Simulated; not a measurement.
**TaRu: the effect of functional**

The system is TaRu.

```
Ta Ru
1.0
     3.20811    0.00000    0.00000
     0.00000    3.20811    0.00000
     0.00000    0.00000    3.20811
Ta Ru
1 1
Direct
  0.50000 0.50000 0.50000
  0.00000 0.00000 0.00000
```

The cell isn't the ideal one: volume scaled by 1.02.

Alike in all runs:

| Item | Value |
| --- | --- |
| Program | unnamed code |
| Task | single point |
| Potentials or basis | built-in PAW |
| k mesh | 8 × 8 × 8 |
| Occupations | fermi-dirac, width 0.05 eV |
| Spin | no spin polarisation |

```csv
functional,cutoff,pressure (GPa)
LDA,420 eV (not typed: the program's choice for these potentials),-19.9
PBEsol,420 eV (not typed: the program's choice for these potentials),-15.0
r2SCAN,500 eV (not typed: the program's choice for these potentials),?
```

**Question.** What does the run with functional r2SCAN give?

**Answer.** Pressure -11.9 GPa.

Caveats: the PAW data sets come from PBE, with cores solved anew for the run's functional, which leaves a small shift of forces and pressure.

Runs at the PBE level aren't shown here.

Wall time of the runs with 2 atoms in the input: LDA single point, 4.6 s; PBEsol single point, 6 s; r2SCAN single point, 11 s. They ran on 2 threads of Intel Xeon at 2.5 GHz (Skylake/Cascade Lake). The times give a sense of scale, and aren't a controlled comparison. The hosts were shared, so the times are rough. The program was a development build.
